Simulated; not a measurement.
SrAs₂Ru₂ (I4/mmm): electronic heat capacity and spin susceptibility from the density of states

These are results of an electronic-structure code, DFT PBE, scalar-relativistic, plane waves, PAW, not measurements.

Cutoff 420 eV; k points 12×12×12 on the computed 5-atom cell (Γ-centred); Gaussian smearing, width 0.10 eV; no spin polarisation.

Relaxed cell: I4/mmm, a = 4.202 Å, b = 4.202 Å, c = 11.384 Å, α = 90.00°, β = 90.00°, γ = 90.00°, 5 atoms in the primitive cell. Whether it is the stable form of this composition wasn't checked.

The density of states at the Fermi level is 1.719 states/eV in the cell of 5 atoms (1 formula unit; both spins, tetrahedra on a 18×18×18 mesh).

Problem. What Sommerfeld coefficient and Pauli susceptibility does this give?

Solution. Per formula unit N(E_F) = 1.719 states/eV. γ = (π²/3) k_B² N(E_F) N_A = 2.357 mJ/(mol K²) per state/eV, so γ = 4.1 mJ/(mol K²), a mole of formula units. χ_P = μ_B² N(E_F) N_A = 3.23×10⁻⁵ emu/mol per state/eV gives 5.6×10⁻⁵ emu/mol. This is the bare band result: a measured γ of the same phase is as a rule larger by a factor 1 + λ from phonons and spin fluctuations, the spin part of χ is larger by the Stoner factor, and a measured χ also holds orbital and core terms. N(E_F) at one energy is sensitive to the mesh where the density of states has sharp peaks.

Cost: 1 run of about 3.8 core-minutes, on Arm Neoverse V1 (shared hosts).